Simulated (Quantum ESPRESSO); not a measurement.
# AlAs (F-43m) in Quantum ESPRESSO: single point with PBE

Aim: the single point of AlAs with PBE.

Program: Quantum ESPRESSO 7.5. These are calculated values, not measurements. Logs are shortened: lines on timing, memory, paths and dates and some standing lists are left out, and cuts for length are marked.

### Step 1. The structure

It takes space group F-43m (No. 216, cubic). The conventional cell has a = 5.661 Å, b = 5.661 Å, c = 5.661 Å, α = 90.00°, β = 90.00°, γ = 90.00°. Around As (site symmetry -43m) lie 4 Al at 2.45 Å. Al (site symmetry -43m) is surrounded by 4 As at 2.45 Å.

### Step 2. Single point, PBE

Input file run.py:

```python
import numpy as np
from ase.calculators.espresso import Espresso, EspressoProfile
from ase.io import read

atoms = read('AlAs.xyz')

input_data = {
    'control': {'calculation': 'scf', 'prefix': 'pwscf', 'outdir': './tmp', 'tprnfor': True, 'tstress': True, 'disk_io': 'nowf'},
    'system': {'ecutwfc': 55.0, 'ecutrho': 440.0, 'nbnd': 9, 'occupations': 'smearing', 'smearing': 'fd', 'degauss': 0.00367493},
    'electrons': {'conv_thr': 4e-10, 'electron_maxstep': 120, 'mixing_beta': 0.5},
}
pseudopotentials = {'As': 'As.pbe-n-rrkjus_psl.0.2.UPF', 'Al': 'Al.pbe-n-kjpaw_psl.1.0.0.UPF'}
profile = EspressoProfile(command='pw.x', pseudo_dir='pseudo')
atoms.calc = Espresso(profile=profile, input_data=input_data, pseudopotentials=pseudopotentials, kpts=(8, 8, 8), koffset=(0, 0, 0))

print(f'energy {atoms.get_potential_energy():.8f} eV')
print('forces (eV/A)')
print(np.round(atoms.get_forces(), 6))
print('stress (eV/A^3, Voigt)')
print(np.round(atoms.get_stress(), 8))
print(f'Fermi level {atoms.calc.get_fermi_level():.4f} eV')
```

Input file AlAs.xyz:

```xyz
2
Lattice="0.0000000000 2.8304000000 2.8304000000 2.8304000000 0.0000000000 2.8304000000 2.8304000000 2.8304000000 0.0000000000" Properties=species:S:1:pos:R:3 pbc="T T T"
As     4.2456000000      4.2456000000      4.2456000000
Al     0.0000000000      0.0000000000      0.0000000000
```

Potentials or basis: SSSP 1.3 efficiency PBE.

Run with:

```console
$ OMP_NUM_THREADS=1 python run.py
```

The program printed:

```text
energy -786.03572659 eV
forces (eV/A)
[[-0.  0. -0.]
 [ 0.  0.  0.]]
stress (eV/A^3, Voigt)
[-0.01715302 -0.01715302 -0.01715302  0.         -0.         -0.        ]
Fermi level 5.5940 eV
```

espresso.pwi:

```text
&CONTROL
   calculation      = 'scf'
   tstress          = .true.
   tprnfor          = .true.
   outdir           = './tmp'
   prefix           = 'pwscf'
   disk_io          = 'nowf'
   pseudo_dir       = 'pseudo'
/
&SYSTEM
   nbnd             = 9
   ecutwfc          = 55.0
   ecutrho          = 440.0
   occupations      = 'smearing'
   degauss          = 0.00367493
   smearing         = 'fd'
   ntyp             = 2
   nat              = 2
   ibrav            = 0
/
&ELECTRONS
   electron_maxstep = 120
   conv_thr         = 4e-10
   mixing_beta      = 0.5
/
&IONS
/
&CELL
/
&FCP
/
&RISM
/
ATOMIC_SPECIES
As 74.921595 As.pbe-n-rrkjus_psl.0.2.UPF
Al 26.9815385 Al.pbe-n-kjpaw_psl.1.0.0.UPF

K_POINTS automatic
8 8 8  0 0 0

CELL_PARAMETERS angstrom
0.00000000000000 2.83040000000000 2.83040000000000
2.83040000000000 0.00000000000000 2.83040000000000
2.83040000000000 2.83040000000000 0.00000000000000

ATOMIC_POSITIONS angstrom
As 4.2456000000 4.2456000000 4.2456000000  
Al 0.0000000000 0.0000000000 0.0000000000
```

espresso.pwo:

```text
This program is part of the open-source Quantum ESPRESSO suite
     for quantum simulation of materials; please cite
         "P. Giannozzi et al., J. Phys.:Condens. Matter 21 395502 (2009);
         "P. Giannozzi et al., J. Phys.:Condens. Matter 29 465901 (2017);
         "P. Giannozzi et al., J. Chem. Phys. 152 154105 (2020);
     in publications or presentations arising from this work. More details at

Warning: card &CELL ignored
Warning: card &FCP ignored
Warning: card &RISM ignored

     file Al.pbe-n-kjpaw_psl.1.0.0.UPF: wavefunction(s)  3S 3P renormalized
     Message from routine setup:
     using ibrav=0 with symmetry is DISCOURAGED, use correct ibrav instead

     Subspace diagonalization in iterative solution of the eigenvalue problem:
     a serial algorithm will be used

     G-vector sticks info
     --------------------
     sticks:   dense  smooth     PW     G-vecs:    dense   smooth      PW
     Sum        1735     859    253                47831    16865    2741

     Using Slab Decomposition

     bravais-lattice index     =            0
     lattice parameter (alat)  =       7.5642  a.u.
     unit-cell volume          =     306.0343 (a.u.)^3
     number of atoms/cell      =            2
     number of atomic types    =            2
     number of electrons       =         8.00
     number of Kohn-Sham states=            9
     kinetic-energy cutoff     =      55.0000  Ry
     charge density cutoff     =     440.0000  Ry
     scf convergence threshold =      4.0E-10
     mixing beta               =       0.5000
     number of iterations used =            8  plain     mixing
     Exchange-correlation= SLA  PW   PBX  PBC
                           (   1   4   3   4   0   0   0)

     celldm(1)=   7.564177  celldm(2)=   0.000000  celldm(3)=   0.000000
     celldm(4)=   0.000000  celldm(5)=   0.000000  celldm(6)=   0.000000

     crystal axes: (cart. coord. in units of alat)
               a(1) = (   0.000000   0.707107   0.707107 )
               a(2) = (   0.707107   0.000000   0.707107 )
               a(3) = (   0.707107   0.707107   0.000000 )

     reciprocal axes: (cart. coord. in units 2 pi/alat)
               b(1) = ( -0.707107  0.707107  0.707107 )
[... 37 lines left out ...]
         1        As     tau(   1) = (   1.0606602   1.0606602   1.0606602  )
         2        Al     tau(   2) = (   0.0000000   0.0000000   0.0000000  )

     number of k points=    29  Fermi-Dirac smearing, width (Ry)=  0.0037
                       cart. coord. in units 2pi/alat
        k(    1) = (   0.0000000   0.0000000   0.0000000), wk =   0.0039062
        k(    2) = (   0.0883883   0.0883883  -0.0883883), wk =   0.0312500
        k(    3) = (   0.1767767   0.1767767  -0.1767767), wk =   0.0312500
        k(    4) = (   0.2651650   0.2651650  -0.2651650), wk =   0.0312500
        k(    5) = (  -0.3535534  -0.3535534   0.3535534), wk =   0.0156250
        k(    6) = (   0.1767767   0.0000000   0.0000000), wk =   0.0234375
[... 21 lines left out ...]
        k(   28) = (  -0.7071068   0.1767767   0.0000000), wk =   0.0468750
        k(   29) = (  -0.7071068   0.3535534   0.0000000), wk =   0.0234375

     Dense  grid:    47831 G-vectors     FFT dimensions: (  54,  54,  54)

     Smooth grid:    16865 G-vectors     FFT dimensions: (  36,  36,  36)

     Initial potential from superposition of free atoms

     starting charge       7.9975, renormalised to       8.0000
     Starting wfcs are    8 randomized atomic wfcs +    1 random wfcs
     Checking if some PAW data can be deallocated...

     Self-consistent Calculation

     iteration #  1     ecut=    55.00 Ry     beta= 0.50
     Davidson diagonalization with overlap
     ethr =  1.00E-02,  avg # of iterations =  5.5

     Threshold (ethr) on eigenvalues was too large:
     Diagonalizing with lowered threshold

     Davidson diagonalization with overlap
     ethr =  8.03E-04,  avg # of iterations =  1.3

     total energy              =     -57.76589348 Ry
     estimated scf accuracy    <       0.06469281 Ry
[... 43 lines left out ...]
     iteration #  8     ecut=    55.00 Ry     beta= 0.50
     Davidson diagonalization with overlap
     ethr =  1.55E-10,  avg # of iterations =  1.2

     End of self-consistent calculation

          k = 0.0000 0.0000 0.0000 (  2085 PWs)   bands (ev):

    -6.9894   4.8738   4.8738   4.8738   6.9399   9.1653   9.1653   9.1653
    13.8542
[... 138 lines left out ...]
    -4.9880  -0.2155   1.6995   2.0487   9.2017  10.5284  10.6092  10.9407
    15.5373

     the Fermi energy is     5.5940 ev

!    total energy              =     -57.77256537 Ry
     estimated scf accuracy    <          2.0E-10 Ry
     smearing contrib. (-TS)   =      -0.00000000 Ry
     internal energy E=F+TS    =     -57.77256537 Ry

     The total energy is F=E-TS. E is the sum of the following terms:
     one-electron contribution =       3.94574272 Ry
     hartree contribution      =       1.61399471 Ry
     xc contribution           =     -11.82995108 Ry
     ewald contribution        =     -16.82128693 Ry
     one-center paw contrib.   =     -34.68106479 Ry

     convergence has been achieved in   8 iterations

     Forces acting on atoms (cartesian axes, Ry/au):

     atom    1 type  1   force =    -0.00000000    0.00000000   -0.00000000
     atom    2 type  2   force =     0.00000000    0.00000000    0.00000000

     Total force =     0.000000     Total SCF correction =     0.000000

     Computing stress (Cartesian axis) and pressure

          total   stress  (Ry/bohr**3)                   (kbar)     P=       27.48
   0.00018682   0.00000000   0.00000000           27.48        0.00        0.00
   0.00000000   0.00018682  -0.00000000            0.00       27.48       -0.00
   0.00000000   0.00000000   0.00018682            0.00        0.00       27.48

=------------------------------------------------------------------------------=
   JOB DONE.
=------------------------------------------------------------------------------=
```

Wall time 18 s (1 thread of Intel Xeon Platinum 8375C at 2.90GHz (Ice Lake), shared host); peak memory 0.25 GiB.

What came out:

```
Free energy            : -786.0358 eV
Pressure               : 2.7 GPa
Band gap on the k mesh : 1.43 eV, indirect (least direct gap 2.07 eV)
```

A k mesh can miss the band edges. Expect the measured gap to be larger: semilocal functionals such as PBE lack the derivative discontinuity.

### Step 3. The reference run

An earlier run on the cell as given: functional PBE; potentials or basis SSSP 1.3 efficiency PBE; cutoff 748 eV; density cutoff 5987 eV; k mesh 8 × 8 × 8; occupations fermi-dirac, width 0.05 eV; no spin polarisation.

* Pressure: 2.7 GPa
* Band gap on the k mesh: 1.43 eV, indirect (least direct gap 2.07 eV)
